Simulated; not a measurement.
Crystal: Zn2SeS.

```xyz
4
Lattice="1.9537 1.1280 6.3837 -1.9537 1.1280 6.3837 0.0000 -2.2560 6.3837" Properties=species:S:1:pos:R:3 pbc="T T T"
Se    0.0000    0.0000   11.9603
Zn    0.0000    0.0000    9.5061
Zn    0.0000    0.0000    0.0717
S     0.0000    0.0000    2.4006
```

The cell comes from a database or a generator and needn't be the stable form of this composition.

Base run:

* Program: an electronic-structure code
* Functional: r2SCAN
* Potentials or basis: built-in PAW
* Cutoff: 500 eV
* Density cutoff: 2000 eV
* k mesh: 5 × 5 × 5
* Occupations: fermi-dirac, width 0.05 eV
* Spin: no spin polarisation

Its results: band gap on the k mesh 2.04 eV, direct; largest force 0.022 eV/Å.

Task: After a change of settings the same cell gave: band gap on the k mesh 2.63 eV, direct; largest force 0.035 eV/Å. Which change was it?
A. functional from r2SCAN to PBEsol; cutoff from 500 eV to 420 eV; density cutoff from 2000 eV to 1680 eV
B. functional from r2SCAN to r2SCAN0
C. functional from r2SCAN to PBE0; cutoff from 500 eV to 420 eV; density cutoff from 2000 eV to 1680 eV; k mesh from 5 × 5 × 5 to 6 × 6 × 6
D. functional from r2SCAN to HSE06; cutoff from 500 eV to 420 eV; density cutoff from 2000 eV to 1680 eV

Result: D.

HSE06 gives the wider gap, since exact exchange removes part of the self-interaction.

Caveats: odd divisions of the mesh miss points on the zone boundary, where band edges often lie, so the gap on the mesh can be too wide; the PAW data sets come from PBE, with cores solved anew for the run's functional, which leaves a small shift of forces and pressure; the density of states is complete only up to the lowest level of the last band computed.

Not every run made on this cell is shown here.

Timing: 11 timed runs behind this (inputs of 4 atoms) took 5 s to 3.3 min of wall time each (median 48 s), on 2 threads of various AMD EPYC, Arm Neoverse and Intel Xeon processors, plus one NVIDIA H100 GPU for 2 of the runs. Among them: PBEsol band structure, 25 s on 2 threads; HSE06 band structure, 3.3 min on one NVIDIA H100 GPU, with 2 threads. Each time covers all that its run computed. The hosts were shared, so the times are rough. The program was a development build.
